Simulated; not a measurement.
# TiRu: a single-point run

Aim: a sound single-point run of TiRu. The structure is shown as the input types it.

Method: DFT, PBE, all-electron LAPW, scalar-relativistic.

## Step 1: The starting structure

It takes space group Pm-3m (No. 221, cubic). Conventional cell: a = 3.117 Å, b = 3.117 Å, c = 3.117 Å, α = 90.00°, β = 90.00°, γ = 90.00°. Ti (site symmetry m-3m) is surrounded by 8 Ru at 2.70 Å. Ru (site symmetry m-3m) is surrounded by 8 Ti at 2.70 Å.

Coordinates:

```
CELL_PARAMETERS angstrom
3.11729 0.00000 0.00000
0.00000 3.11729 0.00000
0.00000 0.00000 3.11729
ATOMIC_POSITIONS crystal
Ti 0.50000 0.50000 0.50000
Ru 0.00000 0.00000 0.00000
```

## Step 2: Input and run

The input, input.yaml:

```yaml
crystal:
  lattice:
    - [3.1172876264, 0.0, 0.0]
    - [0.0, 3.1172876264, 0.0]
    - [0.0, 0.0, 3.1172876264]
  atoms:
    - { symbol: Ti, position: [0.5, 0.5, 0.5] }
    - { symbol: Ru, position: [0.0, 0.0, 0.0] }
kpoints:
  mp_grid: { grid: [12, 12, 12] }
scf:
  occupations: { method: gaussian, width: 2.0 }
  max_iter: 75
hamiltonian:
  xc: pbe
  pseudopotentials: { kind: all_electron, lapw: { basis_error: 0.0005 } }
output:
  forces: true
  stress: true
  eigenvalues: true
```

Run with:

```
> dft run input.yaml --threads 1 --pin off --max-ram 2048MiB --backend cpu --events-out ev --progress --plain --runs-dir out
```

The program printed:

```text
LAPW: plane waves up to 8.583 Å⁻¹, error target 5.0e-4 eV per atom; small_component_spin mean_spin; Ti in spheres of 1.330 Å, 12 of its electrons in bands, Dirac shells []; Ru in spheres of 1.370 Å, 26 of its electrons in bands, Dirac shells []
band count auto-derived: 27 (N_el = 38.0; filled up to band 19; 23 by the electrons, moments and atoms)
Engine: dft
Pseudopotentials: kind: all_electron
Pseudopotential: Ti, LAPW, valence charge 12, Koelling and Harmon's equation, gaussian nucleus
Pseudopotential: Ru, LAPW, valence charge 26, Koelling and Harmon's equation, gaussian nucleus
Functional definition: PBE
  parameter kappa = 0.804
  parameter beta = 0.06672455060314922
  exchange = pbe_x(kappa = kappa, mu = beta*pi^2/3)
  correlation = pbe_c(beta = beta)
Crystal: 2 atoms, lattice volume = 30.292 Å³
Basis set: ecut = 280.65698028679265 eV, 341 PW (Γ), exchange–correlation at level 2
Bands: 27, of which v1, the nominal top of the filled ones, is band 19 counted from 1 (18 counted from 0)
Symmetry: 48 space group operations
Space group: Pm-3m (ITA 221), of the structure as read, at distance tolerance 3.1e-5 Å
k-points: 84 of 1728
Non-local potential: Ti, projectors of the file, none
Non-local potential: Ru, projectors of the file, none
Initial density: superposition of atomic densities (chi_scale 0.1, normalization cell, long waves kept (reshape's long-wave potential 0.00 eV rms))
Initial wavefunctions: plane waves of lowest kinetic energy (no species holds an atomic orbital)
Functional: x = pbe(κ = 0.804, μ = 0.2195149727645171), c = pbe(β = 0.06672455060314922)
iter 1 solved again at ethr=6.21e-3 eV; its pass at ethr=1.00e-1 eV (dr2=2.36e0 eV) is discarded
SCF iter   1: F=—  HF=-146532.816775 eV  |F-HF|=—  |Δ(HF+E_count)|=         —  Δρ=7.19e-2  dr2=2.36e0  ethr=6.21e-3  ⟨swp⟩=2.0  Hψ=15224  notcnv=0
preconditioner: auto → none  [metal: Δε(μ)=0.065 eV  Ē_g=7.474 eV  σ=2.000 eV  W_gap=0.02  n_scr=6 (ndim 8)  ℏωp=23.4 eV  f_vac=0.000  D(μ)=2.18/eV (n_scr^D=26)  sad-step TF]
SCF iter   2: F=—  HF=-146534.996326 eV  |F-HF|=—  |Δ(HF+E_count)|=    2.18e0  Δρ=1.19e-1  dr2=7.71e0  ethr=6.21e-3  ⟨swp⟩=2.0  Hψ=6331  notcnv=0  recentre
iter 3 solved again at ethr=2.16e-4 eV; its pass at ethr=6.21e-3 eV (dr2=8.21e-2 eV) is discarded
SCF iter   3: F=—  HF=-146531.724173 eV  |F-HF|=—  |Δ(HF+E_count)|=    3.27e0  Δρ=1.71e-2  dr2=8.22e-2  ethr=2.16e-4  ⟨swp⟩=2.4  Hψ=11136  notcnv=0
SCF iter   4: F=—  HF=-146531.665566 eV  |F-HF|=—  |Δ(HF+E_count)|=         —  Δρ=4.55e-3  dr2=1.13e-2  ethr=2.16e-4  ⟨swp⟩=2.0  Hψ=6736  notcnv=0
the basis was enlarged: its passes take 349.1 KiB over the memory plan, 1 of 1 planned eigensolver slots
SCF iter   5: F=—  HF=-146531.682293 eV  |F-HF|=—  |Δ(HF+E_count)|=   1.67e-2  Δρ=1.15e-2  dr2=7.19e-2  ethr=2.98e-5  ⟨swp⟩=3.0  Hψ=7101  notcnv=0  recentre
SCF iter   6: F=—  HF=-146531.659374 eV  |F-HF|=—  |Δ(HF+E_count)|=   2.29e-2  Δρ=1.56e-3  dr2=1.31e-3  ethr=2.98e-5  ⟨swp⟩=2.6  Hψ=6549  notcnv=0
SCF iter   7: F=—  HF=-146531.658973 eV  |F-HF|=—  |Δ(HF+E_count)|=   4.01e-4  Δρ=3.58e-4  dr2=6.83e-5  ethr=3.44e-6  ⟨swp⟩=2.0  Hψ=6743  notcnv=0
SCF iter   8: F=—  HF=-146531.658952 eV  |F-HF|=—  |Δ(HF+E_count)|=   2.12e-5  Δρ=2.65e-5  dr2=3.15e-7  ethr=1.80e-7  ⟨swp⟩=2.0  Hψ=6745  notcnv=0
SCF iter   9: F=-146531.658952 eV  HF=-146531.658952 eV  |F-HF|=4.93e-8  |Δ(HF+E_count)|=   8.48e-8  Δρ=6.22e-6  dr2=2.14e-8  ethr=8.29e-10  ⟨swp⟩=2.5  Hψ=6843  notcnv=0
SCF 1 converged in 9 iterations: F = -146531.658952 eV  dr2 = 2.14e-8
SCF converged after 9 iterations
Free energy (F): -146531.658952 eV
Harris-Foulkes:  -146531.658952 eV  (|F-HF|=4.93e-8)
Internal energy: -146527.466695 eV  (E = F + TS)
E sigma→0 (E₀):  -146529.562824 eV
Entropy (-TS):   -4.192257 eV (-2096.128 meV/atom)
Fermi energy:    19.407131 eV
--- Per-component energies (eV) ---
  E_band       = -2693.208883
  E_kinetic    = 151672.802532
  E_xc         = -4790.409430
  E_electrostatic = -293409.859798  (all electrons and nuclei)
  E_smearing   = -4.192257  (= −TS)
  E_closure    = 0.000000  (closes the sum)
  E_atoms      = -146512.564941  (free atoms, spherical and without spin; not in F)
  Σ components = -146531.658952   (vs F -146531.658952, Δ=0.00e0)
  Basis errors (estimates in eV, not in F): energy 9.9e-5 per atom: plane waves 8.2e-5 (4.3e-5 summed), levels above the bands 1.3e-16, relativity 1.9e-8, radial functions 1.6e-5, core shells 5.0e-7; eigenvalues (radial functions only) 1.5e-6; not estimated: angular momenta, meshes, grids; target (lapw.basis_error) 5.0e-4; muffin-tin radii Ti 1.330 Å, Ru 1.370 Å
--- Forces (eV/Å), atoms counted from 1 ---
  atom   1  Ti    -0.00000000    -0.00000000     0.00000000
  atom   2  Ru    -0.00000000     0.00000000    -0.00000000
  max |Σ_I F_I| component: 7.23e-30 eV/Å
--- Stress (GPa, compression-positive) ---
        8.325631      -0.000000       0.000000
       -0.000000       8.325631       0.000000
        0.000000       0.000000       8.325631
  P = ⅓ Tr σ = 8.3256 GPa (83.256 kbar)
--- Band table (eV; the first three rows and the last of 84) ---
  k-point 0: bands = ["-249.8540", "-249.8540", "-249.8278", "-249.8278", "-249.8278", "-53.0780", "-37.0927", "-23.0459", "-23.0459", "-23.0459", "-13.2769", "-13.2769", "-13.2769", "12.4471", "14.9009", "14.9009", "18.1359", "18.1359", "18.1359", "21.2288", "21.2288", "22.9137", "22.9137", "22.9137", "28.4983", "28.4983", "28.4983"]
  k-point 1: bands = ["-249.8540", "-249.8540", "-249.8278", "-249.8278", "-249.8278", "-53.0774", "-37.0917", "-23.0537", "-23.0448", "-23.0448", "-13.2918", "-13.2769", "-13.2769", "12.5852", "14.9652", "14.9979", "18.1097", "18.1097", "18.1775", "21.1062", "21.2715", "22.6676", "22.6676", "22.8465", "27.9874", "28.9081", "28.9081"]
  k-point 2: bands = ["-249.8540", "-249.8540", "-249.8278", "-249.8278", "-249.8278", "-53.0757", "-37.0891", "-23.0748", "-23.0419", "-23.0419", "-13.3321", "-13.2770", "-13.2770", "12.9846", "15.1528", "15.2693", "18.0412", "18.0412", "18.2969", "20.7613", "21.3838", "22.1040", "22.1040", "22.6577", "26.7845", "29.9593", "29.9593"]
  k-point 83: bands = ["-249.8540", "-249.8540", "-249.8278", "-249.8278", "-249.8278", "-53.0517", "-37.0391", "-23.1433", "-23.1433", "-23.1433", "-13.4538", "-13.4538", "-13.4538", "16.1825", "16.1825", "16.1825", "18.3658", "18.3658", "18.3658", "19.9902", "19.9902", "22.7321", "22.7321", "28.6073", "29.3265", "29.3265", "29.3265"]
```

Run time: 27 s. Hardware: 1 thread of Arm Neoverse V1, shared host; peak memory 0.46 GiB.

## Step 3: Can this be trusted?

The program finished normally. Convergence says nothing about whether the input makes sense.

Look at the input: scf.occupations.method is gaussian; scf.occupations.width is 2.0. Occupations are smeared over electronvolts, wider than many features of the bands.

To check: set scf.occupations.method to fermi_dirac and scf.occupations.width to 0.05.

## Step 4: Second run, to compare

Besides the cure, the input differs in scf.max_iter.

input.yaml, as its differences from that of step 2:

```diff
@@ -11,4 +11,3 @@
 scf:
-  occupations: { method: gaussian, width: 2.0 }
-  max_iter: 75
+  occupations: { method: fermi_dirac, width: 0.05 }
 hamiltonian:
```

Run with:

```
> dft run input.yaml --threads 1 --pin off --max-ram 2048MiB --backend cpu --events-out ev --progress --plain --runs-dir out
```

Excerpt of the output:

```text
[...]
Basis set: ecut = 280.65698028679265 eV, 341 PW (Γ), exchange–correlation at level 2
[...]
k-points: 84 of 1728
[...]
SCF iter   1: F=—  HF=-146531.185812 eV  |F-HF|=—  |Δ(HF+E_count)|=         —  Δρ=6.09e-2  dr2=1.32e0  ethr=3.46e-3  ⟨swp⟩=2.0  Hψ=13180  notcnv=0
preconditioner: auto → none  [metal: Δε(μ)=0.065 eV  Ē_g=4.428 eV  σ=0.050 eV  W_gap=0.31  n_scr=6 (ndim 8)  ℏωp=23.4 eV  f_vac=0.000  D(μ)=0.35/eV (n_scr^D=0)  sad-step TF]
SCF iter   2: F=—  HF=-146532.073539 eV  |F-HF|=—  |Δ(HF+E_count)|=   8.88e-1  Δρ=1.00e-1  dr2=5.50e0  ethr=3.46e-3  ⟨swp⟩=2.8  Hψ=5916  notcnv=0  recentre
[...]
SCF iter   9: F=—  HF=-146529.997899 eV  |F-HF|=—  |Δ(HF+E_count)|=   2.53e-6  Δρ=1.88e-5  dr2=1.92e-7  ethr=2.03e-8  ⟨swp⟩=2.0  Hψ=5896  notcnv=0
SCF iter  10: F=-146529.997899 eV  HF=-146529.997899 eV  |F-HF|=2.62e-10  |Δ(HF+E_count)|=   6.31e-8  Δρ=6.13e-7  dr2=1.96e-10  ethr=5.06e-10  ⟨swp⟩=2.1  Hψ=5909  notcnv=0
[...]
SCF converged after 10 iterations
Free energy (F): -146529.997899 eV
[...]
E sigma→0 (E₀):  -146529.996005 eV
[...]
Fermi energy:    19.467360 eV
[...]
  P = ⅓ Tr σ = -6.9250 GPa (-69.250 kbar)
[...]
```

Run time: 25 s. Hardware: 1 thread of Arm Neoverse V1, shared host; peak memory 0.44 GiB.

```tsv
run	ending	energy change	pressure (GPa)	gap (eV)	force (eV/Å)	cycles	time
first try	converged	+216.6 meV/atom (σ→0)	8.3	0.00	0.00	9	27 s
second try	converged	0	-6.9	0.00	0.00	10	25 s
```

## Step 5: Results

```
          quantity                      value
         first try    converged, 9 SCF cycles
fault in the input      smearing far too wide
        second try   converged, 10 SCF cycles
      total energy            -146529.9979 eV
          pressure                  -6.92 GPa
   gap on the mesh  none (metal on this mesh)
     largest force                 0.000 eV/Å
```

**Reading.** Both runs converge, but the first lies +216.6 meV/atom from the second (σ→0 energies, a poor extrapolation at such a width); on mending, the pressure goes from 8.3 to -6.9 GPa. The second, on usual settings, is the one to trust of the two, though its own convergence isn't tested here.
